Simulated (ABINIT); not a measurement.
MnO:

```
CELL_PARAMETERS angstrom
0.00000 2.22391 2.22391
2.22391 0.00000 2.22391
2.22391 2.22391 0.00000
ATOMIC_POSITIONS crystal
Mn 0.00000 0.00000 0.00000
O 0.50000 0.50000 0.50000
```

The cell is a database's computed one.

```yaml
Program: ABINIT 10.8.3 (patched build)
Task: relaxation of cell and atoms
Functional: LDA
Potentials_or_basis: PseudoDojo NC SR LDA v0.4.1 standard
Cutoff: 1306 eV
k_mesh: 8 × 8 × 8
Occupations: fermi-dirac, width 0.05 eV
Spin: collinear spin, ferromagnetic start
Starting_moments: "[4.0, 0.0] μB"
```

At the start: pressure -16.0 GPa; volume 11.00 Å³/atom.

Task: Where does the relaxation end?

Result: Over 7 steps the energy falls by 90.6 meV/atom and the volume is 9.31 Å³/atom (-15.4 %); space group Fm-3m (No. 225, to 0.05 Å); moment 3.99 μB per cell.

The path:
```tsv
step	energy change (eV)	largest force (eV/Å)	pressure (GPa)	volume (Å³)
1	0.0000	0.0000	-16.00	22.00
2	-0.0879	0.0000	-10.32	20.94
3	-0.1701	0.0000	-4.79	19.33
4	-0.1759	0.0000	3.98	18.18
5	-0.1811	0.0000	-0.43	18.67
6	-0.1812	0.0000	-0.05	18.62
7	-0.1812	0.0000	0.00	18.62
```

Final structure:
```yaml
crystal:
  lattice:
    - [0.00000, 2.10359, 2.10359]
    - [2.10359, 0.00000, 2.10359]
    - [2.10359, 2.10359, 0.00000]
  atoms:
    - { symbol: Mn, position: [0.00000, 0.00000, 0.00000] }
    - { symbol: O, position: [0.50000, 0.50000, 0.50000] }
```

Caveat: the volume moved by over 15 %; a cell with one magnetic atom can't hold antiferromagnetic order, which such compounds often take.

Cost: a run of the LDA cell relaxation behind this (2 atoms in its input) took 3.2 min on 4 MPI ranks of Arm Neoverse V2. Launch command: `mpirun --bind-to none -np 4 abinit run.abi > log 2>&1`. The host was shared with other jobs, which can slow a run.
